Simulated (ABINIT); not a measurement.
Set up this calculation in ABINIT 10.8.3 (patched build), as the native input.

```yaml
Task: band structure
Functional: LDA
Potentials_or_basis: JTH PAW LDA v2.0
Cutoff: 463 eV
k_mesh: 7 × 7 × 7
Occupations: fermi-dirac, width 0.05 eV
Spin: no spin polarisation
Fine-grid_cutoff: 925.187 eV
```

Crystal: TlBr.

```xyz
2
Lattice="3.9800 0.0000 0.0000 0.0000 3.9800 0.0000 0.0000 0.0000 3.9800" Properties=species:S:1:pos:R:3 pbc="T T T"
Tl    0.0000    0.0000    0.0000
Br    1.9900    1.9900    1.9900
```

The input as run:

run.abi

```
# Datasets: ground state, then fixed potential
ndtset 2

# Pseudopotentials
pp_dirpath "./"
pseudos "Tl.LDA_PW-JTH.xml, Br.LDA_PW-JTH.xml"

# Structure
acell 7.521109976 7.521109976 7.521109976
rprim
     1.0000000000     0.0000000000     0.0000000000
     0.0000000000     1.0000000000     0.0000000000
     0.0000000000     0.0000000000     1.0000000000
ntypat 2
znucl 81 35
natom 2
typat 1 2
xred
     0.0000000000     0.0000000000     0.0000000000
     0.5000000000     0.5000000000     0.5000000000

# Plane-wave basis
ecut 17.0
pawecutdg 34.0

# Exchange and correlation
ixc 7

# Bands and occupations
occopt 3
tsmear 0.05 eV

# SCF cycle
nstep 100

# Output
iomode 3
prtwf 0
prteig 0
prtebands 0
enunit 1
prtden1 1

# Dataset 1
kptopt1 1
ngkpt1 7 7 7
nshiftk1 1
shiftk1 0.0 0.0 0.0
nband1 14
tolvrs1 1.0e-9

# Dataset 2: bands along G-X-M-G-R-X
iscf2 -2
getden2 1
nband2 20
nbdbuf2 4
tolwfr2 1.0e-11
kptopt2 -5
ndivsm2 5
prteig2 1
kptbounds2
     0.0000000000     0.0000000000     0.0000000000
     0.0000000000     0.5000000000     0.0000000000
     0.5000000000     0.5000000000     0.0000000000
     0.0000000000     0.0000000000     0.0000000000
     0.5000000000     0.5000000000     0.5000000000
     0.0000000000     0.5000000000     0.0000000000
```

Potentials or basis: JTH PAW LDA v2.0.

Launch:

```sh
$ abinit run.abi > log 2>&1
```

Results of the run:

```
Band gap on the k mesh                                : 2.13 eV, direct
Valence electrons inside the program's atomic spheres : Tl 10.67; Br 4.92
```

Caveat: spin-orbit coupling is left out, which as a rule narrows the gap of such compounds by several tenths of an eV; an odd mesh through Γ misses points on the zone boundary, where band edges often lie.

Run time: 35 s on 1 thread of Arm Neoverse V1, with other jobs on the host, peak memory 0.11 GiB.
